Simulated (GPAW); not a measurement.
# PbSe (Clausthalite) (Fm-3m) in GPAW: settings compared

The runs below take PbSe (Clausthalite) through equation of state, single point, with r2SCAN, TB-mBJ.

Program: GPAW 26.7.0. These are calculated values, not measurements. Logs are shortened: lines on timing, memory, paths and dates and some standing lists are left out, and cuts for length are marked. The log counts tension as positive stress, the text compression.

**Experimental background.**

A printed reference work, monograph reports, for a bulk crystal of PbSe at 4.2 K: band gap 0.15 eV (direct).

How close the calculation comes is told below.

### Step 1. The structure

It takes space group Fm-3m (No. 225, cubic). The conventional cell has a = 6.121 Å, b = 6.121 Å, c = 6.121 Å, α = 90.00°, β = 90.00°, γ = 90.00°. Pb (site symmetry m-3m) has 6 Se at 3.06 Å as nearest neighbours. Se (site symmetry m-3m) has 6 Pb at 3.06 Å as nearest neighbours.

### Step 2. Equation of state, r2SCAN

The input, run.py:

```python
from ase import Atoms
from ase.eos import EquationOfState
from ase.io import Trajectory
from ase.units import GPa
from gpaw import GPAW, PW

atoms = Atoms(['Pb', 'Se'],
              cell=[[0.0, 3.06065, 3.06065],
                    [3.06065, 0.0, 3.06065],
                    [3.06065, 3.06065, 0.0]],
              scaled_positions=[[0.0, 0.0, 0.0],
                                [0.5, 0.5, 0.5]],
              pbc=True)

traj = Trajectory('eos.traj', 'w')
volumes, energies = [], []
for x in [0.94, 0.96, 0.98, 1.0, 1.02, 1.04, 1.06]:
    a = atoms.copy()
    a.set_cell(atoms.cell * x**(1 / 3), scale_atoms=True)
    calc = GPAW(mode=PW(600),
                xc='MGGA_X_R2SCAN+MGGA_C_R2SCAN',
                kpts={'size': (8, 8, 8), 'gamma': True},
                occupations={'name': 'fermi-dirac', 'width': 0.05},
                nbands=19,
                convergence={'density': 1e-05, 'energy': 1e-05},
                maxiter=150,
                txt=f'eos-{x:.2f}.txt')
    a.calc = calc
    energies.append(a.get_potential_energy(force_consistent=True))
    volumes.append(a.get_volume())
    p = -a.get_stress()[:3].mean() / GPa
    calc.write(f'eos-{x:.2f}.gpw')
    traj.write(a)
    print(f'{x:.2f} {volumes[-1]:10.4f} A^3 {energies[-1]:14.6f} eV {p:9.3f} GPa', flush=True)

v0, e0, B = EquationOfState(volumes, energies, eos='birchmurnaghan').fit()
print(f'V0 = {v0:.4f} A^3, E0 = {e0:.6f} eV, B0 = {B / GPa:.2f} GPa')
```

Potentials or basis: GPAW PAW data sets (gpaw-data 1.2.1), pw.

Started as:

```sh
$ OMP_NUM_THREADS=1 python run.py
```

Output:

```text
__  _  _
 | _ |_)|_||  |
 |__||  | ||/\| - 26.7.0

Input parameters:
  mode=PW(ecut=600.0),
  convergence={'density': 1e-05, 'energy': 1e-05},
  kpts=MonkhorstPack(size=(8, 8, 8), gamma=True),
  maxiter=150,
  nbands=19,
  occupations=Occupations(name='fermi-dirac', width=0.05),
  xc=XC(name='MGGA_X_R2SCAN+MGGA_C_R2SCAN')

Diagonalizing LCAO Hamiltonian
Converting LCAO to pw mode

                Se

       Pb

Atoms  # Å, Bohr magnetons
|   | symbol |        x |        y |        z |    initial magnetic moments |
|---|--------|----------|----------|----------|-----------------------------|
| 0 |     Pb | 0.000000 | 0.000000 | 0.000000 | ( 0.0000,  0.0000,  0.0000) |
| 1 |     Se | 2.998170 | 2.998170 | 2.998170 | ( 0.0000,  0.0000,  0.0000) |

Unit cell  # Å
| periodic |        x |        y |        z |  lengths |    angles |
|----------|----------|----------|----------|----------|-----------|
|      yes | 0.000000 | 2.998170 | 2.998170 | 4.240053 | 60.000000 |
|      yes | 2.998170 | 0.000000 | 2.998170 | 4.240053 | 60.000000 |
|      yes | 2.998170 | 2.998170 | 0.000000 | 4.240053 | 60.000000 |

Number of symmetries: 48
Symmetry operations  # r_c * U_cc + t_c -> r_c
|    | kind |            matrix            |
|----|------|------------------------------|
|  0 |  σ   |  1, 0, 0,  1, 0,-1,  1,-1, 0 |
|  1 |  C2  |  1, 0, 0,  1,-1, 0,  1, 0,-1 |
|  2 |  E   |  1, 0, 0,  0, 1, 0,  0, 0, 1 |
|  3 |  σ   |  1, 0, 0,  0, 0, 1,  0, 1, 0 |
|  4 |  C4  |  1, 0,-1,  1, 0, 0,  1,-1, 0 |
|  5 |  S6  |  1, 0,-1,  1,-1, 0,  1, 0, 0 |
|  6 |  σ   |  1, 0,-1,  0, 1,-1,  0, 0,-1 |
|  7 |  C3  |  1, 0,-1,  0, 0,-1,  0, 1,-1 |
|  8 |  S6  |  1,-1, 0,  1, 0, 0,  1, 0,-1 |
|  9 |  C4  |  1,-1, 0,  1, 0,-1,  1, 0, 0 |
| 10 |  C3  |  1,-1, 0,  0,-1, 1,  0,-1, 0 |
| 11 |  σ   |  1,-1, 0,  0,-1, 0,  0,-1, 1 |
| 12 |  σ   |  0, 1, 0,  1, 0, 0,  0, 0, 1 |
| 13 |  C4  |  0, 1, 0,  0, 1,-1, -1, 1, 0 |
| 14 |  C3  |  0, 1, 0,  0, 0, 1,  1, 0, 0 |
| 15 |  S6  |  0, 1, 0, -1, 1, 0,  0, 1,-1 |
| 16 |  C2  |  0, 1,-1,  1, 0,-1,  0, 0,-1 |
| 17 |  σ   |  0, 1,-1,  0, 1, 0, -1, 1, 0 |
| 18 |  S4  |  0, 1,-1,  0, 0,-1,  1, 0,-1 |
| 19 |  C4  |  0, 1,-1, -1, 1, 0,  0, 1, 0 |
| 20 |  C3  |  0, 0, 1,  1, 0, 0,  0, 1, 0 |
| 21 |  σ   |  0, 0, 1,  0, 1, 0,  1, 0, 0 |
| 22 |  S6  |  0, 0, 1,  0,-1, 1, -1, 0, 1 |
| 23 |  C4  |  0, 0, 1, -1, 0, 1,  0,-1, 1 |
| 24 |  S4  |  0, 0,-1,  1, 0,-1,  0, 1,-1 |
| 25 |  C3  |  0, 0,-1,  0, 1,-1,  1, 0,-1 |
| 26 |  C2  |  0, 0,-1,  0,-1, 0, -1, 0, 0 |
| 27 |  S6  |  0, 0,-1, -1, 0, 0,  0,-1, 0 |
| 28 |  S4  |  0,-1, 1,  1,-1, 0,  0,-1, 0 |
| 29 |  C4  |  0,-1, 1,  0, 0, 1, -1, 0, 1 |
| 30 |  C2  |  0,-1, 1,  0,-1, 0,  1,-1, 0 |
| 31 |  σ   |  0,-1, 1, -1, 0, 1,  0, 0, 1 |
| 32 |  C3  |  0,-1, 0,  1,-1, 0,  0,-1, 1 |
| 33 |  S6  |  0,-1, 0,  0, 0,-1, -1, 0, 0 |
| 34 |  S4  |  0,-1, 0,  0,-1, 1,  1,-1, 0 |
| 35 |  C2  |  0,-1, 0, -1, 0, 0,  0, 0,-1 |
| 36 |  C2  | -1, 1, 0,  0, 1, 0,  0, 1,-1 |
| 37 |  S6  | -1, 1, 0,  0, 1,-1,  0, 1, 0 |
| 38 |  S4  | -1, 1, 0, -1, 0, 1, -1, 0, 0 |
| 39 |  C3  | -1, 1, 0, -1, 0, 0, -1, 0, 1 |
| 40 |  S6  | -1, 0, 1,  0, 0, 1,  0,-1, 1 |
| 41 |  C2  | -1, 0, 1,  0,-1, 1,  0, 0, 1 |
| 42 |  C3  | -1, 0, 1, -1, 1, 0, -1, 0, 0 |
| 43 |  S4  | -1, 0, 1, -1, 0, 0, -1, 1, 0 |
| 44 |  C2  | -1, 0, 0,  0, 0,-1,  0,-1, 0 |
| 45 |  i   | -1, 0, 0,  0,-1, 0,  0, 0,-1 |
| 46 |  σ   | -1, 0, 0, -1, 1, 0, -1, 0, 1 |
| 47 |  C2  | -1, 0, 0, -1, 0, 1, -1, 1, 0 |

BZ-sampling:
  Number of BZ points: 512
  Number of IBZ points: 29

  Monkhorst-Pack size: [8, 8, 8]
  Monkhorst-Pack shift: [0.0625, 0.0625, 0.0625]

K-points  # in reciprocal-cell coordinates
|     |                                coordinates |     weight |
|-----|--------------------------------------------|------------|
|   0 | (  0.00000000,   0.00000000,   0.00000000) | 0.00195312 |
|   1 | (  0.12500000,   0.12500000,   0.00000000) | 0.01171875 |
|   2 | (  0.12500000,   0.12500000,   0.12500000) | 0.01562500 |
|   3 | (  0.25000000,   0.12500000,   0.12500000) | 0.02343750 |
|   4 | (  0.25000000,   0.25000000,   0.00000000) | 0.01171875 |
|   5 | (  0.25000000,   0.25000000,   0.12500000) | 0.04687500 |
|   6 | (  0.25000000,   0.25000000,   0.25000000) | 0.01562500 |
|   7 | (  0.37500000,   0.25000000,  -0.37500000) | 0.04687500 |
|   8 | (  0.37500000,   0.25000000,   0.12500000) | 0.04687500 |
|   9 | (  0.37500000,   0.25000000,   0.25000000) | 0.04687500 |
| ... |                                            |            |
|  28 | (  0.50000000,   0.50000000,   0.50000000) | 0.00781250 |

Plane wave coefficients: 1826
Cutoff: 600.0 eV

Spin-components: 1 (collinear spins)
Bands:           19
Projectors:      11
Spin-degeneracy: 2
Datatype:        complex128

Parallelization:
  kpt:    1
  domain: 1
  band:   1

Density:
  Valence electrons: 20.0
  Components: 1
  Grid points: [24 24 24]
  Charge: 0.0  # |e|

Potential:
  Grid points: [24 24 24]

species:
  Pb:
    name:    Lead
    Z:       82.0
    valence: 14
    core:    68
    charge:  0.0  # [|e|]
    compensation charges:
      type: gauss
      rc: 0.38  # [Å]
      lmax: 2
    cutoffs:
      filter: 2.36  # [Å]
      core: 2.43  # [Å]
    projectors
    | kind |    occ | energy [eV] | rcut [Å] |
    |------|--------|-------------|----------|
    |   6s |  2.000 |     -11.969 |    1.259 |
    |   6p |  2.000 |      -3.506 |    1.275 |
    |   5d | 10.000 |     -21.211 |    1.217 |
    |    s |        |      15.243 |    1.259 |
    |    p |        |      23.705 |    1.275 |
    |    d |        |       6.001 |    1.217 |

    Using partial waves for Pb as LCAO basis

  Se:
    name:    Selenium
    Z:       34.0
    valence: 6
    core:    28
    charge:  0.0  # [|e|]
    compensation charges:
      type: gauss
      rc: 0.27  # [Å]
      lmax: 2
    cutoffs:
      filter: 1.77  # [Å]
      core: 2.67  # [Å]
    projectors
    | kind |    occ | energy [eV] | rcut [Å] |
    |------|--------|-------------|----------|
    |   4s |  2.000 |     -17.277 |    0.847 |
    |   4p |  4.000 |      -6.512 |    1.005 |
    |    s |        |       9.935 |    0.847 |
    |    p |        |      20.699 |    1.005 |
    |    d |        |       0.000 |    0.847 |

    Using partial waves for Se as LCAO basis

Reference energy: -633377.995495  # eV

eigensolver:
  PPCG
  Converge bands: occupied
  niter=2

density mixing:
  MSR1-Mixer
  Pratt-step length: 0.05
  Maximum mixing coefficient: 0.75
  Old densities: 10
  SVD Regularization: 0.005
  Good broyden scale: 1.0
  Trust region scale: 1.0
  Backstep threshold: 4.0
  History deletion threshold: 6.0
  Fourier metric: weight=20.0, sigma=0.015

occupation numbers:
  Fermi-Dirac:
    width: 0.0500  # eV

poisson solver:
  ecut: 4800.0  # eV

xc functional:
  name: MGGA_X_R2SCAN+MGGA_C_R2SCAN with 2 nearest neighbor stencil

convergence criteria:
[... 6 lines left out ...]
|iter     | |      energy | eigst |  dens |
|---------|-|-------------|-------|-------|
|iter:   1| |  -38.269525 | -0.10 |       |
|iter:   2| |  -34.653150 | -1.01 | -1.25 |
|iter:   3| |-2528717.200807 | +5.67 | -1.25 |
|iter:   4| |   -9.181703 | +1.57 | +2.12 |
|iter:   5| |  -34.665402 | +0.95 | -0.53 |
|iter:   6| |  -34.487519 | -1.13 | -1.36 |
|iter:   7| |  -34.483849 | -2.71 | -1.87 |
|iter:   8| |  -34.486293 | -2.99 | -2.10 |
|iter:   9| |  -34.490852 | -3.27 | -2.47 |
|iter:  10| |  -34.489602 | -3.84 | -2.27 |
|iter:  11| |  -34.488521 | -4.40 | -2.46 |
|iter:  12| |  -34.488315 | -4.96 | -2.82 |
|iter:  13| |  -34.488291 | -5.31 | -3.28 |
|iter:  14| |  -34.488291c| -6.85 | -4.50 |
|iter:  15| |  -34.488291c| -7.67c| -5.06c|

Converged in 15 steps
Energy contributions relative to reference atoms: (reference = -633377.995495)

Energy contributions:
  Kinetic:          33.815357
  Coulomb:         -32.114745
  Zero:             -0.118515
  External:          0.000000
  Xc:              -36.070226
  Entropy:          -0.000326
  Spinorbit:         0.000000
  ----------------------------
  Free energy:     -34.488454
  Extrapolated:    -34.488291

dipole moment: (-25.311370, -25.311370, -25.311370)  # |e|*Ang

Fermi level: 7.095
Eigenvalues  # (at kpt = [0.000, 0.000, 0.000])
| band index |      eig [eV] | occ [0-2] |
|------------|---------------|-----------|
|          0 |       -10.773 |     2.000 |
|        ... |               |           |
|          2 |       -10.765 |     2.000 |
|          3 |       -10.765 |     2.000 |
|          4 |       -10.765 |     2.000 |
|          5 |        -7.884 |     2.000 |
|          6 |         0.667 |     2.000 |
|          7 |         4.475 |     2.000 |
[... 9 lines left out ...]
|         17 |        16.174 |     0.000 |
|         18 |        16.348 |     0.000 |

Gap: 0.287 eV
Transition (v -> c):
  (s=0, k=28, n=9, [0.50, 0.50, 0.50]) -> (s=0, k=28, n=10, [0.50, 0.50, 0.50])
No difference between direct/indirect transitions

Stress tensor  # eV/Ang^3
|         x |         y |         z |
|-----------|-----------|-----------|
| -0.033675 | -0.000000 | -0.000000 |
| -0.000000 | -0.033675 |  0.000000 |
| -0.000000 |  0.000000 | -0.033675 |

# Writing to eos-0.94.gpw (mode='')
```

Run time: 8.3 min. Hardware: 1 thread of Arm Neoverse V2, shared host; peak memory 1.1 GiB.

What came out:

| Property | Result |
| --- | --- |
| Equilibrium volume | 29.39 Å³/atom (rough: see the caveat) |
| Bulk modulus | 52 GPa (rough) |

Energy against volume, from the lowest point:
```
volume (Å³/atom)  energy (meV/atom)
          26.951              38.15
          27.524              21.44
          28.097               9.87
          28.671               2.88
          29.244               0.00
          29.818               0.84
          30.391               5.02
```

Caveat: the PAW data sets were made with another functional, which shifts forces and pressure a little. Spin-orbit coupling is left out, which matters for the levels of Pb.

(Part 1 of 2 ends here.)
